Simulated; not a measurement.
One structure, 3 elements: GeSe, SnSe, PbSe

Plane-wave DFT with scalar-relativistic PAW potentials, cutoff 420 eV, Γ-centred meshes chosen by cell and gap, Gaussian smearing with energies taken to zero width. Every cell was relaxed (cell and atoms) in a run of its own, within the symmetry of its start. Functional: PBEsol.

All members share space group Fm-3m and the same sites; only the element on one set of sites changes (Ge, Sn, Pb). Members needn't be the stable form of their composition. Energies over the elements, where given, are against the elements' standard states in the same functional (H₂, N₂, O₂ and halogens uncorrected, Hg as a solid). The first member:

Space group Fm-3m (No. 225). a = 5.561 Å, b = 5.561 Å, c = 5.561 Å, α = 90.00°, β = 90.00°, γ = 90.00°
```tsv
atom	site	symmetry	x	y	z
Ge	4a	m-3m	0.0000	0.0000	0.0000
Se	4b	m-3m	0.5000	0.0000	0.0000
```

| compound | V (Å³/atom) | a (Å) | gap on mesh (eV) | energy over elements (eV/atom) |
| --- | --- | --- | --- | --- |
| GeSe | 21.50 | 5.561 | 0.30 | -0.242 |
| PbSe | 28.42 | 6.103 | 0.17 | -0.533 |

Q: Predict the member with Sn.

A: V (Å³/atom) 26.27, a (Å) 5.946, gap on mesh (eV) 0.75, energy over elements (eV/atom) -0.437. Interpolating linearly in period between Ge and Pb would give 24.96 Å³/atom (5.0 % too small) and a gap of 0.23 eV, with -0.388 eV/atom over the elements. Over the whole series the volume grows at each step down the group; the gap has no steady trend; binding against the elements strengthens.

Spin-orbit coupling is left out, which matters for the bands of heavy elements. For Tl, Pb and Bi spin-orbit coupling shifts energies too.

Timing: 7 timed runs behind this needed 0.92 to 24 s of wall time each (median 6.6 s), on 1 to 4 threads of Arm Neoverse V1 or Intel Xeon 6975P-C (Granite Rapids), where recorded. Some hosts were shared with other jobs. The program was a development build.
